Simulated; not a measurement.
## CaSe, settings compared

Input:

```yaml
crystal:
  lattice:
    - [0.0, 2.994091, 2.994091]
    - [2.994091, 0.0, 2.994091]
    - [2.994091, 2.994091, 0.0]
  atoms:
    - { symbol: Ca, position: [0.0, 0.0, 0.0] }
    - { symbol: Se, position: [0.5, 0.5, 0.5] }
  symmetry: { tolerance: 0.0003 }
kpoints:
  mp_grid: { grid: [5, 5, 5], shift: [0, 0, 0] }
magnetization:
  spin_polarized: false
scf:
  occupations: { method: fermi_dirac, width: 0.0192 }
hamiltonian:
  pseudopotentials: { kind: paw }
  xc: r2scan
basis:
  ecutwfc: 500
output:
  forces: true
  stress: true
  eigenvalues: true
```

Run with:

```bash
dft run input.yaml --threads 1 --pin off --max-ram 2560MiB --backend cpu --events-out ev --progress --plain --runs-dir out
```

Origin of the cell: a database entry, scaled a little.

Output of this run (shortened):

```
Pseudopotentials: kind: paw
Pseudopotential: Ca, paw, valence charge 10, recommended cutoff 500 eV (meta_gga), Ca.paw
Pseudopotential: Se, paw, valence charge 16, recommended cutoff 500 eV (meta_gga), Se.paw
Functional definition: r2SCAN
  exchange = r2scan_x(k0 = k0, k1 = k1, a1 = a1)
  correlation = r2scan_c
Crystal: 2 atoms, lattice volume = 53.682 Å³
Basis set: ecut = 500 eV, 1363 PW (Γ), exchange–correlation on 128×128×128 points (64 copies of the dense FFT grid, shifted against one another)
Bands: 17, of which v1, the nominal top of the filled ones, is band 13 counted from 1 (12 counted from 0)
Symmetry: 48 space group operations
Space group: Fm-3m (ITA 225), of the structure as read, at distance tolerance 1.1e-3 Å
[… 7 lines left out …]
Initial density: superposition of atomic densities (neutral atoms: chi_scale 0, normalization atom), corrected by the library's trained network
Functional: x = r2scan, c = r2scan; τ floored in thin density (d = 2e-4 eV/Å³)
SCF iter   1: F=—  HF=-7304.407976 eV  Δρ=5.65e-3  dr2=2.64e-2  dr2_τ=8.35e-3
SCF iter   2: F=—  HF=-7304.440526 eV  Δρ=1.84e-3  dr2=1.06e-3  dr2_τ=4.33e-4
SCF iter   3: F=—  HF=-7304.440575 eV  Δρ=8.70e-4  dr2=1.97e-4  dr2_τ=1.79e-5
SCF iter   4: F=—  HF=-7304.440685 eV  Δρ=2.65e-4  dr2=1.95e-5  dr2_τ=4.02e-6
SCF iter   5: F=—  HF=-7304.440690 eV  Δρ=3.77e-5  dr2=4.45e-7  dr2_τ=3.88e-8
SCF iter   6: F=-7304.440690 eV  HF=-7304.440690 eV  Δρ=4.18e-6  dr2=8.09e-9  dr2_τ=8.57e-10
SCF 1 converged in 6 iterations: F = -7304.440690 eV  dr2 = 8.09e-9
SCF converged after 6 iterations
Free energy (F): -7304.440690 eV
Harris-Foulkes:  -7304.440690 eV  (|F-HF|=1.05e-8)
Internal energy: -7304.440690 eV  (E = F + TS)
E sigma→0 (E₀):  -7304.440690 eV
Fermi energy:    7.741606 eV
--- Per-component energies (eV) ---
  E_band       = -542.732917
  E_kinetic    = 397.666399
  E_local      = -3251.425254  (includes V_loc(G=0)·N_el)
  E_nonlocal   = -533.345336
  E_hartree    = 1491.152331
  E_xc         = -236.527828
  E_vxc        = -301.406665  (∫ρ·V_xc dr)
  E_paw        = -2788.232135  (= ΣΔE_a)
  E_vpaw       = 146.671673  (= ΣTr[D̂ρ^β])
  E_aug_tail   = -0.000209  (compensation charges beyond the density's cutoff)
  E_vtau       = 16.803867  (kinetic-family band-sum trace: ∫τ·v_τ [+ j·A + Jᵃ·Aᵃ] dr)
  E_ewald      = -2381.743223
  E_core_change = -1.985436  (= ΣΔE_core)
  E_smearing   = -0.000000  (= −TS)
  Σ components = -7304.440690   (vs F -7304.440690, Δ=0.00e0)
--- Forces (eV/Å), atoms counted from 1 ---
  atom   1  Ca    -0.000000     0.000000     0.000000
  atom   2  Se     0.000000     0.000000    -0.000000
  max |Σ_I F_I| component: 0.0 eV/Å
--- Stress (GPa, compression-positive) ---
       -1.303991       0.000000      -0.000000
        0.000000      -1.303991      -0.000000
        0.000000      -0.000000      -1.303991
  P = ⅓ Tr σ = -1.3040 GPa (-13.040 kbar)
```

The same input was run again with these changes:

1. `scf.n_extra_bands` default → 16
2. `basis.ecutwfc` 500 → "600 eV"; `scf.n_extra_bands` default → 8; `scf.algorithm` default → density_mixing
3. `basis.xc_grid` default → 2; `scf.initial_density.chi_scale` default → 0.1
4. `basis.ecutrho_ratio` default → 0; `scf.max_iter` default → 100

```json
{"run": "base", "end": "converged", "SCF iterations": "6", "P (GPa)": "-1.30", "max force component (eV/Å)": "0.000", "moment (μB)": "–", "ΔE(σ→0) (meV/atom)": "0"}
{"run": "1", "end": "converged", "SCF iterations": "6", "P (GPa)": "-1.30", "max force component (eV/Å)": "0.000", "moment (μB)": "–", "ΔE(σ→0) (meV/atom)": "0.00"}
{"run": "2", "end": "converged", "SCF iterations": "6", "P (GPa)": "-1.31", "max force component (eV/Å)": "0.000", "moment (μB)": "–", "ΔE(σ→0) (meV/atom)": "-0.35"}
{"run": "3", "end": "converged", "SCF iterations": "7", "P (GPa)": "-1.30", "max force component (eV/Å)": "0.000", "moment (μB)": "–", "ΔE(σ→0) (meV/atom)": "0.03"}
{"run": "4", "end": "input refused", "SCF iterations": "0", "P (GPa)": "–", "max force component (eV/Å)": "–", "moment (μB)": "–", "ΔE(σ→0) (meV/atom)": "–"}
```

Energies are compared only where functional, datasets, charge and starting cell are the same.

The base run ran for 2.9 s of wall time on 1 CPU thread(s) of a shared host, from the program's own first density.
